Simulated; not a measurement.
**LaSi3Ru: the effect of target pressure**

The system is LaSi3Ru.

```
La Ru Si
1.0
    -2.13273    2.13273    4.98223
     2.13273   -2.13273    4.98223
     2.13273    2.13273   -4.98223
La Ru Si
1 1 3
Direct
  0.99929 0.99929 0.00000
  0.65565 0.65565 0.00000
  0.76066 0.26066 0.50000
  0.26066 0.76066 0.50000
  0.41773 0.41773 0.00000
```

The cell is a database's computed one.

Alike in all runs:

- Program: an electronic-structure code
- Task: relaxation of cell and atoms
- Functional: PBE
- Potentials or basis: built-in PAW
- Cutoff: 420 eV (not typed: the program's choice for these potentials)
- k mesh: 9 × 9 × 9
- Occupations: fermi-dirac, width 0.05 eV
- Spin: no spin polarisation

Each run relaxes the cell or the atoms first.

```tsv
target pressure	relaxed volume (Å³/atom)
0 GPa	18.25
2 GPa	17.94
5 GPa	?
10 GPa	16.95
20 GPa	16.02
30 GPa	15.29
```

Q: What does the run with target pressure 5 GPa give?

A: Relaxed volume 17.54 Å³/atom.

Worked out: In Murnaghan's law V^(-B') rises as a straight line in P. The other rows fit best with B' = 4.0, V0 = 18.25 Å³/atom and B0 = 117 GPa, which gives 17.54 Å³/atom at 5 GPa, against the run's 17.54.

Caveats: the plane-wave basis is chosen anew once the cell has moved, so the energies of steps on either side of that aren't comparable; the volume moved by over 15 % (some runs).

Timing: 6 timed runs behind this (PBE cell relaxation; inputs of 5 atoms) took 57 s to 2 min of wall time each (median 89 s), on 2 threads of Arm Neoverse V1. Launch command: `dft run input.yaml --threads 2 --pin off --max-ram 5632MiB --backend cpu --events-out ev --progress --plain --runs-dir out`. The hosts were shared with other jobs. The program was a development build.
